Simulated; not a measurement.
# Ta: a listed cell, distorted in several ways

How do energy, forces, pressure and gap of Ta change under random distortions, swapped elements, other functionals? Each case is one self-consistent run.

Method: DFT PBE, scalar-relativistic, plane waves, PAW.

1 further run of the same task is left out (set aside as unsound or not needed).

## 1. The starting structure

It takes space group Fm-3m (No. 225, cubic). The conventional cell has a = 4.220 Å, b = 4.220 Å, c = 4.220 Å, α = 90.00°, β = 90.00°, γ = 90.00°. Ta (site symmetry m-3m) is surrounded by 12 Ta at 2.98 Å.

Structure file:

```cif
data_structure
_symmetry_space_group_name_H-M 'Fm-3m'
_symmetry_Int_Tables_number 225
_cell_length_a 4.2200
_cell_length_b 4.2200
_cell_length_c 4.2200
_cell_angle_alpha 90.000
_cell_angle_beta 90.000
_cell_angle_gamma 90.000
_cell_volume 75.15
loop_
_atom_site_label
_atom_site_type_symbol
_atom_site_symmetry_multiplicity
_atom_site_Wyckoff_symbol
_atom_site_fract_x
_atom_site_fract_y
_atom_site_fract_z
_atom_site_occupancy
Ta1 Ta 4 a 0.00000 0.00000 0.00000 1
```

The structure comes from the Crystallography Open Database.

## 2. One element swapped, cell strained: Ta → W, first probe

What differs from the listed cell: W takes all sites of Ta, and lengths are scaled by 0.972 as a first guess of the size; strain xx, yy, zz, yz, xz, xy = +2.8, +2.8, +2.8, +0.0, +0.0, +0.0 %.

input.yaml reads:

```yaml
crystal:
  lattice:
    - [0.0, 2.1085735407, 2.1085735407]
    - [2.1085735407, 0.0, 2.1085735407]
    - [2.1085735407, 2.1085735407, 0.0]
  atoms:
    - { symbol: W, position: [0.0, 0.0, 0.0] }
basis:
  ecutwfc: 420
kpoints:
  mp_grid: { grid: [8, 8, 8] }
hamiltonian:
  xc: pbe
scf:
  occupations: { method: gaussian, width: 0.1 }
output:
  forces: true
  stress: true
  eigenvalues: true
```

On the command line:

```console
> dft run input.yaml --threads 1 --pin off --max-ram 1331MiB --backend cpu --events-out ev --progress --plain --runs-dir out
```

Log:

```text
Warning: RAYON_NUM_THREADS=1 ignored (pool sized by the plan → 1); use --threads N
Engine: dft, x86_64-unknown-linux-gnu
Pseudopotentials: kind: paw
Pseudopotential: W, paw, valence charge 14, recommended cutoff 420 eV (normal), W.paw
Functional definition: PBE
  parameter kappa = 0.804
  parameter beta = 0.06672455060314922
  exchange = pbe_x(kappa = kappa, mu = beta*pi^2/3)
  correlation = pbe_c(beta = beta)
Crystal: 1 atoms, lattice volume = 18.750 Å³
Basis set: ecut = 420 eV, 339 PW (Γ), exchange–correlation on 40×40×40 points (8 copies of the dense FFT grid, shifted against one another)
Bands: 11, of which v1, the nominal top of the filled ones, is band 7 counted from 1 (6 counted from 0)
Symmetry: 48 space group operations
Space group: Fm-3m (ITA 225), of the structure as read, at distance tolerance 2.7e-5 Å
k-points: 29 of 512
Non-local potential: W, projectors of the file, l = 0: 3, l = 1: 2, l = 2: 2, l = 3: 1
PAW form: soft (Blöchl's): semilocal exchange-correlation on the pseudo side does not see the compensation charge
PAW one-centre angular grid: W, 590 points (default); XC on 64 Gauss nodes
Initial density: superposition of atomic densities (neutral atoms: chi_scale 0, normalization atom), corrected by the library's trained network
Initial wavefunctions: pseudopotential atomic-orbital guess
Functional: x = pbe(κ = 0.804, μ = 0.2195149727645171), c = pbe(β = 0.06672455060314922)
SCF iter   1: F=—  HF=-10384.127895 eV  |F-HF|=—  |Δ(HF+E_count)|=         —  Δρ=2.90e-3  dr2=9.54e-4  ethr=1.77e-3  ⟨swp⟩=5.0  Hψ=1720  notcnv=0
preconditioner: auto → none  [metal: Δε(μ)=0.046 eV  Ē_g=7.374 eV  σ=0.100 eV  W_gap=0.25  n_scr=8 (ndim 8)  ℏωp=21.0 eV  f_vac=0.000  D(μ)=1.72/eV (n_scr^D=14)  sad-step TF]
SCF iter   2: F=—  HF=-10384.127665 eV  |F-HF|=—  |Δ(HF+E_count)|=   2.30e-4  Δρ=1.78e-3  dr2=4.22e-4  ethr=6.81e-6  ⟨swp⟩=1.8  Hψ=610  notcnv=0
SCF iter   3: F=—  HF=-10384.127617 eV  |F-HF|=—  |Δ(HF+E_count)|=   4.80e-5  Δρ=2.39e-4  dr2=5.89e-6  ethr=3.02e-6  ⟨swp⟩=1.8  Hψ=375  notcnv=0
SCF iter   4: F=—  HF=-10384.127616 eV  |F-HF|=—  |Δ(HF+E_count)|=   1.20e-6  Δρ=5.74e-5  dr2=3.04e-7  ethr=4.21e-8  ⟨swp⟩=2.0  Hψ=506  notcnv=0
iter 5 did not close the SCF: its close was put off for the readings that it lacked (scf_convergence_deferred on its scf_iter line)
SCF iter   5: F=-10384.127616 eV  HF=-10384.127616 eV  |F-HF|=5.96e-9  |Δ(HF+E_count)|=   1.14e-7  Δρ=1.56e-5  dr2=1.38e-8  ethr=2.17e-9  ⟨swp⟩=2.1  Hψ=407  notcnv=0
SCF iter   6: F=-10384.127616 eV  HF=-10384.127616 eV  |F-HF|=2.55e-10  |Δ(HF+E_count)|=   4.32e-9  Δρ=3.91e-6  dr2=7.59e-10  ethr=9.83e-11  ⟨swp⟩=1.7  Hψ=1047  notcnv=0
SCF 1 converged in 6 iterations: F = -10384.127616 eV  dr2 = 7.59e-10
SCF converged after 6 iterations
Free energy (F): -10384.127616 eV
Harris-Foulkes:  -10384.127616 eV  (|F-HF|=2.55e-10)
Internal energy: -10384.118991 eV  (E = F + TS)
E sigma→0 (E₀):  -10384.123303 eV
Entropy (-TS):   -0.008625 eV (-8.625 meV/atom)
Fermi energy:    18.210586 eV
--- Per-component energies (eV) ---
  E_band       = -134.841632
  E_kinetic    = 443.278537
  E_local      = -715.664637  (includes V_loc(G=0)·N_el)
  E_nonlocal   = 0.298424
  E_hartree    = 248.480608
  E_xc         = -264.319045
  E_vxc        = -235.320527  (∫ρ·V_xc dr)
  E_paw        = -8561.980720  (= ΣΔE_a)
  E_vpaw       = -124.394812  (= ΣTr[D̂ρ^β])
  E_aug_tail   = -0.000060  (compensation charges beyond the density's cutoff)
  E_ewald      = -1534.212097
  E_smearing   = -0.008625  (= −TS)
  E_closure    = 0.000000  (closes the sum)
  Σ components = -10384.127616   (vs F -10384.127616, Δ=0.00e0)
--- Forces (eV/Å), atoms counted from 1 ---
  atom   1  W     -0.00000000     0.00000000    -0.00000000
  max |Σ_I F_I| component: 6.16e-32 eV/Å
--- Stress (GPa, compression-positive) ---
      -28.523806       0.000000       0.000000
        0.000000     -28.523806       0.000000
       -0.000000      -0.000000     -28.523806
  P = ⅓ Tr σ = -28.5238 GPa (-285.238 kbar)
--- Band table (eV; the first three rows and the last of 29) ---
  k-point 0: bands = ["-55.6399", "-19.4457", "-19.4457", "-19.4457", "9.9379", "17.7894", "17.7894", "17.7894", "20.3664", "20.3664", "30.7968"]
  k-point 1: bands = ["-55.6316", "-19.5562", "-19.4606", "-19.4606", "10.5104", "17.4070", "18.0265", "18.0265", "20.1987", "20.1987", "31.8297"]
  k-point 2: bands = ["-55.6113", "-19.8163", "-19.4961", "-19.4961", "11.9239", "16.8978", "18.1668", "18.1668", "20.4738", "20.4738", "30.6571"]
  k-point 28: bands = ["-55.5635", "-19.9225", "-19.9225", "-19.7196", "15.1034", "16.4616", "16.4616", "19.3331", "22.9828", "26.7171", "27.5266"]
```

It took 1.2 s on 1 thread of an x86-64 CPU, shared host; peak memory 0.28 GiB.

## 3. One element swapped, cell strained: Ta → W

Edit input.yaml of step 2 so:

```diff
@@ -10,3 +10,3 @@
 kpoints:
-  mp_grid: { grid: [8, 8, 8] }
+  mp_grid: { grid: [18, 18, 18] }
 hamiltonian:
@@ -19 +19,2 @@
   eigenvalues: true
+  populations: true
```

On the command line:

```console
> dft run input.yaml --threads 1 --pin off --max-ram 1331MiB --backend cpu --events-out ev --progress --plain --runs-dir out
```

Log:

```text
Warning: RAYON_NUM_THREADS=1 ignored (pool sized by the plan → 1); use --threads N
[... 8 set-up lines as earlier in the session ...]
Crystal: 1 atoms, lattice volume = 18.750 Å³
Basis set: ecut = 420 eV, 339 PW (Γ), exchange–correlation on 40×40×40 points (8 copies of the dense FFT grid, shifted against one another)
Bands: 11, of which v1, the nominal top of the filled ones, is band 7 counted from 1 (6 counted from 0)
[... 2 set-up lines as earlier in the session ...]
k-points: 195 of 5832
[... 6 set-up lines as earlier in the session ...]
SCF iter   1: F=—  HF=-10384.114637 eV  |F-HF|=—  |Δ(HF+E_count)|=         —  Δρ=2.39e-3  dr2=6.80e-4  ethr=1.77e-3  ⟨swp⟩=5.0  Hψ=11594  notcnv=0
preconditioner: auto → none  [metal: Δε(μ)=0.001 eV  Ē_g=7.370 eV  σ=0.100 eV  W_gap=0.01  n_scr=8 (ndim 8)  ℏωp=21.0 eV  f_vac=0.000  D(μ)=1.56/eV (n_scr^D=14)  sad-step TF]
SCF iter   2: F=—  HF=-10384.114535 eV  |F-HF|=—  |Δ(HF+E_count)|=   1.02e-4  Δρ=1.48e-3  dr2=3.03e-4  ethr=4.86e-6  ⟨swp⟩=1.9  Hψ=4240  notcnv=0
SCF iter   3: F=—  HF=-10384.114521 eV  |F-HF|=—  |Δ(HF+E_count)|=   1.41e-5  Δρ=2.43e-4  dr2=7.72e-6  ethr=2.17e-6  ⟨swp⟩=2.1  Hψ=2847  notcnv=0
SCF iter   4: F=—  HF=-10384.114520 eV  |F-HF|=—  |Δ(HF+E_count)|=   7.42e-7  Δρ=5.24e-5  dr2=2.16e-7  ethr=5.51e-8  ⟨swp⟩=2.0  Hψ=3286  notcnv=0
iter 5 did not close the SCF: its close was put off for the readings that it lacked (scf_convergence_deferred on its scf_iter line)
SCF iter   5: F=-10384.114520 eV  HF=-10384.114520 eV  |F-HF|=9.62e-9  |Δ(HF+E_count)|=   9.78e-8  Δρ=1.65e-5  dr2=1.58e-8  ethr=1.54e-9  ⟨swp⟩=2.2  Hψ=2741  notcnv=0
SCF iter   6: F=-10384.114520 eV  HF=-10384.114520 eV  |F-HF|=3.82e-11  |Δ(HF+E_count)|=   6.78e-9  Δρ=2.19e-6  dr2=2.01e-10  ethr=1.13e-10  ⟨swp⟩=1.5  Hψ=7042  notcnv=0
SCF 1 converged in 6 iterations: F = -10384.114520 eV  dr2 = 2.01e-10
SCF converged after 6 iterations
Free energy (F): -10384.114520 eV
Harris-Foulkes:  -10384.114520 eV  (|F-HF|=3.82e-11)
Internal energy: -10384.106695 eV  (E = F + TS)
E sigma→0 (E₀):  -10384.110608 eV
Entropy (-TS):   -0.007825 eV (-7.825 meV/atom)
Fermi energy:    18.236748 eV
--- Per-component energies (eV) ---
  E_band       = -134.814780
  E_kinetic    = 443.299874
  E_local      = -715.683845  (includes V_loc(G=0)·N_el)
  E_nonlocal   = 0.296686
  E_hartree    = 248.496773
  E_xc         = -264.322560
  E_vxc        = -235.324840  (∫ρ·V_xc dr)
  E_paw        = -8561.981467  (= ΣΔE_a)
  E_vpaw       = -124.396094  (= ΣTr[D̂ρ^β])
  E_aug_tail   = -0.000060  (compensation charges beyond the density's cutoff)
  E_ewald      = -1534.212097
  E_smearing   = -0.007825  (= −TS)
  E_closure    = 0.000000  (closes the sum)
  Σ components = -10384.114520   (vs F -10384.114520, Δ=0.00e0)
--- Forces (eV/Å), atoms counted from 1 ---
  atom   1  W     -0.00000000    -0.00000000     0.00000000
  max |Σ_I F_I| component: 2.05e-31 eV/Å
--- Stress (GPa, compression-positive) ---
      -28.412228      -0.000000       0.000000
       -0.000000     -28.412228       0.000000
        0.000000       0.000000     -28.412228
  P = ⅓ Tr σ = -28.4122 GPa (-284.122 kbar)
--- Band table (eV; the first three rows and the last of 195) ---
  k-point 0: bands = ["-55.6386", "-19.4444", "-19.4444", "-19.4444", "9.9381", "17.7906", "17.7906", "17.7906", "20.3671", "20.3671", "30.7998"]
  k-point 1: bands = ["-55.6369", "-19.4673", "-19.4475", "-19.4475", "10.0546", "17.7043", "17.8447", "17.8447", "20.3225", "20.3225", "31.0273"]
  k-point 2: bands = ["-55.6319", "-19.5328", "-19.4563", "-19.4563", "10.3941", "17.4779", "17.9860", "17.9860", "20.2225", "20.2225", "31.6449"]
  k-point 194: bands = ["-55.5622", "-19.9572", "-19.8850", "-19.7181", "15.0329", "16.0586", "16.9059", "19.4450", "22.9842", "26.7307", "27.0772"]
--- Löwdin populations: 1 site ---
  site symbol       q [e]
     0      W     13.8392
  spilling = 0.011484 (of n_electrons = 14.000000)
```

Run time: 5.6 s. Hardware: 1 thread of an x86-64 CPU, shared host; peak memory 0.34 GiB.

Site by site:

| atom | Löwdin electrons |
| --- | --- |
| W1 | 13.84 |

The Löwdin counts miss 0.16 of the 14 electrons, which the atomic orbitals do not span, so they are no charges.

## 4. One element swapped, cell strained: Ta → Au, first probe

Against the listed cell: Au takes all sites of Ta, and lengths are scaled by 0.880 as a first guess of the size; strain xx, yy, zz, yz, xz, xy = -2.4, -2.4, -2.4, +0.0, +0.0, +0.0 %.

input.yaml reads:

```yaml
crystal:
  lattice:
    - [0.0, 1.812998088, 1.812998088]
    - [1.812998088, 0.0, 1.812998088]
    - [1.812998088, 1.812998088, 0.0]
  atoms:
    - { symbol: Au, position: [0.0, 0.0, 0.0] }
basis:
  ecutwfc: 420
kpoints:
  mp_grid: { grid: [8, 8, 8] }
hamiltonian:
  xc: pbe
scf:
  occupations: { method: gaussian, width: 0.1 }
output:
  forces: true
  stress: true
  eigenvalues: true
```

On the command line:

```console
> dft run input.yaml --threads 1 --pin off --max-ram 1331MiB --backend cpu --events-out ev --progress --plain --runs-dir out
```

Log:

```text
Warning: RAYON_NUM_THREADS=1 ignored (pool sized by the plan → 1); use --threads N
[... 2 set-up lines as earlier in the session ...]
Pseudopotential: Au, paw, valence charge 19, recommended cutoff 420 eV (normal), Au.paw
[... 5 set-up lines as earlier in the session ...]
Crystal: 1 atoms, lattice volume = 11.919 Å³
Basis set: ecut = 420 eV, 259 PW (Γ), exchange–correlation on 36×36×36 points (8 copies of the dense FFT grid, shifted against one another)
Bands: 14, of which v1, the nominal top of the filled ones, is band 10 counted from 1 (9 counted from 0)
[... 1 set-up line as earlier in the session ...]
Space group: Fm-3m (ITA 225), of the structure as read, at distance tolerance 2.3e-5 Å
k-points: 29 of 512
Non-local potential: Au, projectors of the file, l = 0: 3, l = 1: 2, l = 2: 2, l = 3: 1
[... 1 set-up line as earlier in the session ...]
PAW one-centre angular grid: Au, 590 points (default); XC on 64 Gauss nodes
[... 3 set-up lines as earlier in the session ...]
SCF iter   1: F=—  HF=-13147.007945 eV  |F-HF|=—  |Δ(HF+E_count)|=         —  Δρ=8.89e-3  dr2=8.13e-3  ethr=1.77e-3  ⟨swp⟩=5.0  Hψ=2061  notcnv=0
preconditioner: auto → none  [metal: Δε(μ)=0.059 eV  Ē_g=20.285 eV  σ=0.100 eV  W_gap=0.32  n_scr=0 (ndim 8)  ℏωp=35.7 eV  f_vac=0.000  D(μ)=1.40/eV (n_scr^D=14)]
SCF iter   2: F=—  HF=-13147.004451 eV  |F-HF|=—  |Δ(HF+E_count)|=   3.49e-3  Δρ=2.09e-3  dr2=1.77e-4  ethr=4.28e-5  ⟨swp⟩=2.4  Hψ=750  notcnv=0
SCF iter   3: F=—  HF=-13147.004444 eV  |F-HF|=—  |Δ(HF+E_count)|=   7.16e-6  Δρ=9.26e-4  dr2=3.50e-5  ethr=9.29e-7  ⟨swp⟩=2.1  Hψ=666  notcnv=0
SCF iter   4: F=—  HF=-13147.004442 eV  |F-HF|=—  |Δ(HF+E_count)|=   1.81e-6  Δρ=6.88e-5  dr2=1.89e-7  ethr=1.84e-7  ⟨swp⟩=2.6  Hψ=615  notcnv=0
iter 5 did not close the SCF: its close was put off for the readings that it lacked (scf_convergence_deferred on its scf_iter line)
SCF iter   5: F=-13147.004442 eV  HF=-13147.004442 eV  |F-HF|=1.58e-9  |Δ(HF+E_count)|=   1.36e-7  Δρ=9.96e-6  dr2=3.09e-9  ethr=9.94e-10  ⟨swp⟩=2.5  Hψ=644  notcnv=0
SCF iter   6: F=-13147.004442 eV  HF=-13147.004442 eV  |F-HF|=2.73e-11  |Δ(HF+E_count)|=   1.14e-9  Δρ=1.91e-6  dr2=8.36e-11  ethr=1.62e-11  ⟨swp⟩=2.6  Hψ=1330  notcnv=0
SCF 1 converged in 6 iterations: F = -13147.004442 eV  dr2 = 8.36e-11
SCF converged after 6 iterations
Free energy (F): -13147.004442 eV
Harris-Foulkes:  -13147.004442 eV  (|F-HF|=2.73e-11)
Internal energy: -13146.997095 eV  (E = F + TS)
E sigma→0 (E₀):  -13147.000768 eV
Entropy (-TS):   -0.007348 eV (-7.348 meV/atom)
Fermi energy:    32.992975 eV
--- Per-component energies (eV) ---
  E_band       = -15.814074
  E_kinetic    = 619.807977
  E_local      = -1162.500632  (includes V_loc(G=0)·N_el)
  E_nonlocal   = 74.810633
  E_hartree    = 548.732421
  E_xc         = -233.466628
  E_vxc        = -282.736841  (∫ρ·V_xc dr)
  E_paw        = -9707.925453  (= ΣΔE_a)
  E_vpaw       = -362.661471  (= ΣTr[D̂ρ^β])
  E_aug_tail   = 0.001477  (compensation charges beyond the density's cutoff)
  E_ewald      = -3286.456889
  E_smearing   = -0.007348  (= −TS)
  E_closure    = 0.000000  (closes the sum)
  Σ components = -13147.004442   (vs F -13147.004442, Δ=0.00e0)
--- Forces (eV/Å), atoms counted from 1 ---
  atom   1  Au     0.00000000     0.00000000     0.00000000
  max |Σ_I F_I| component: 6.98e-32 eV/Å
--- Stress (GPa, compression-positive) ---
      185.046788      -0.000000      -0.000000
        0.000000     185.046788      -0.000000
        0.000000      -0.000000     185.046788
  P = ⅓ Tr σ = 185.0468 GPa (1850.468 kbar)
--- Band table (eV; the first three rows and the last of 29) ---
  k-point 0: bands = ["-74.4196", "-25.5652", "-25.5652", "-25.5652", "18.3445", "25.3876", "25.3876", "25.3876", "28.1927", "28.1927", "45.8361", "51.9290", "51.9290", "51.9290"]
  k-point 1: bands = ["-74.4089", "-25.6955", "-25.5832", "-25.5832", "19.0948", "25.0798", "25.6708", "25.6708", "28.0500", "28.0500", "47.0149", "49.3228", "53.1568", "53.1568"]
  k-point 2: bands = ["-74.3831", "-26.0040", "-25.6265", "-25.6265", "20.6976", "25.0881", "25.8583", "25.8583", "28.4125", "28.4125", "45.5709", "48.5670", "56.3393", "56.3393"]
  k-point 28: bands = ["-74.3224", "-26.1347", "-26.1347", "-25.8936", "22.9923", "24.5120", "24.5120", "27.7035", "31.0484", "39.6611", "40.5223", "40.5223", "44.8827", "57.9652"]
```

It took 1.1 s on 1 thread of an x86-64 CPU, shared host; peak memory 0.27 GiB.

## 5. One element swapped, cell strained: Ta → Au

Edit input.yaml of step 4 so:

```diff
@@ -10,3 +10,3 @@
 kpoints:
-  mp_grid: { grid: [8, 8, 8] }
+  mp_grid: { grid: [20, 20, 20] }
 hamiltonian:
```

On the command line:

```console
> dft run input.yaml --threads 1 --pin off --max-ram 1331MiB --backend cpu --events-out ev --progress --plain --runs-dir out
```

Log:

```text
Warning: RAYON_NUM_THREADS=1 ignored (pool sized by the plan → 1); use --threads N
[... 8 set-up lines as earlier in the session ...]
Crystal: 1 atoms, lattice volume = 11.919 Å³
Basis set: ecut = 420 eV, 259 PW (Γ), exchange–correlation on 36×36×36 points (8 copies of the dense FFT grid, shifted against one another)
Bands: 14, of which v1, the nominal top of the filled ones, is band 10 counted from 1 (9 counted from 0)
[... 2 set-up lines as earlier in the session ...]
k-points: 256 of 8000
[... 6 set-up lines as earlier in the session ...]
SCF iter   1: F=—  HF=-13147.085901 eV  |F-HF|=—  |Δ(HF+E_count)|=         —  Δρ=7.00e-3  dr2=4.86e-3  ethr=1.77e-3  ⟨swp⟩=5.0  Hψ=18184  notcnv=0
preconditioner: auto → none  [metal: Δε(μ)=0.068 eV  Ē_g=20.343 eV  σ=0.100 eV  W_gap=0.35  n_scr=0 (ndim 8)  ℏωp=35.7 eV  f_vac=0.000  D(μ)=0.28/eV (n_scr^D=0)]
SCF iter   2: F=—  HF=-13147.083755 eV  |F-HF|=—  |Δ(HF+E_count)|=   2.15e-3  Δρ=1.58e-3  dr2=8.25e-5  ethr=2.56e-5  ⟨swp⟩=2.6  Hψ=6849  notcnv=0
SCF iter   3: F=—  HF=-13147.083778 eV  |F-HF|=—  |Δ(HF+E_count)|=   2.29e-5  Δρ=7.32e-4  dr2=1.66e-5  ethr=4.34e-7  ⟨swp⟩=2.2  Hψ=5979  notcnv=0
SCF iter   4: F=—  HF=-13147.083798 eV  |F-HF|=—  |Δ(HF+E_count)|=   2.02e-5  Δρ=9.47e-5  dr2=2.67e-7  ethr=8.73e-8  ⟨swp⟩=2.5  Hψ=5504  notcnv=0
iter 5 did not close the SCF: its close was put off for the readings that it lacked (scf_convergence_deferred on its scf_iter line)
SCF iter   5: F=-13147.083798 eV  HF=-13147.083798 eV  |F-HF|=1.18e-9  |Δ(HF+E_count)|=   5.61e-7  Δρ=6.56e-6  dr2=1.41e-9  ethr=1.41e-9  ⟨swp⟩=2.0  Hψ=5748  notcnv=0
SCF iter   6: F=-13147.083798 eV  HF=-13147.083798 eV  |F-HF|=0.00e0  |Δ(HF+E_count)|=   1.51e-9  Δρ=5.85e-7  dr2=1.16e-11  ethr=7.40e-12  ⟨swp⟩=2.5  Hψ=11640  notcnv=0
SCF 1 converged in 6 iterations: F = -13147.083798 eV  dr2 = 1.16e-11
SCF converged after 6 iterations
Free energy (F): -13147.083798 eV
Harris-Foulkes:  -13147.083798 eV  (|F-HF|=0.00e0)
Internal energy: -13147.082498 eV  (E = F + TS)
E sigma→0 (E₀):  -13147.083148 eV
Entropy (-TS):   -0.001301 eV (-1.301 meV/atom)
Fermi energy:    33.037450 eV
--- Per-component energies (eV) ---
  E_band       = -15.516309
  E_kinetic    = 619.964747
  E_local      = -1163.162431  (includes V_loc(G=0)·N_el)
  E_nonlocal   = 74.894005
  E_hartree    = 549.196555
  E_xc         = -233.492112
  E_vxc        = -282.768089  (∫ρ·V_xc dr)
  E_paw        = -9708.027849  (= ΣΔE_a)
  E_vpaw       = -362.839053  (= ΣTr[D̂ρ^β])
  E_aug_tail   = 0.001477  (compensation charges beyond the density's cutoff)
  E_ewald      = -3286.456889
  E_smearing   = -0.001301  (= −TS)
  E_closure    = -0.000000  (closes the sum)
  Σ components = -13147.083798   (vs F -13147.083798, Δ=0.00e0)
--- Forces (eV/Å), atoms counted from 1 ---
  atom   1  Au     0.00000000     0.00000000     0.00000000
  max |Σ_I F_I| component: 8.22e-32 eV/Å
--- Stress (GPa, compression-positive) ---
      184.930700       0.000000      -0.000000
       -0.000000     184.930700       0.000000
       -0.000000       0.000000     184.930700
  P = ⅓ Tr σ = 184.9307 GPa (1849.307 kbar)
--- Band table (eV; the first three rows and the last of 256) ---
  k-point 0: bands = ["-74.3892", "-25.5373", "-25.5373", "-25.5373", "18.3460", "25.4049", "25.4049", "25.4049", "28.2096", "28.2096", "45.8409", "51.9265", "51.9265", "51.9265"]
  k-point 1: bands = ["-74.3874", "-25.5592", "-25.5403", "-25.5403", "18.4714", "25.3454", "25.4575", "25.4575", "28.1771", "28.1771", "46.0481", "51.3303", "52.1285", "52.1285"]
  k-point 2: bands = ["-74.3822", "-25.6225", "-25.5491", "-25.5491", "18.8358", "25.1901", "25.5992", "25.5992", "28.1013", "28.1013", "46.6295", "50.0398", "52.7219", "52.7219"]
  k-point 255: bands = ["-74.2918", "-26.1074", "-26.1074", "-25.8660", "23.0003", "24.5266", "24.5266", "27.7176", "31.0711", "39.6691", "40.5307", "40.5307", "44.8900", "57.9715"]
```

Run time: 4.7 s. Hardware: 1 thread of an x86-64 CPU, shared host; peak memory 0.33 GiB.

[end of part 1 of 2]
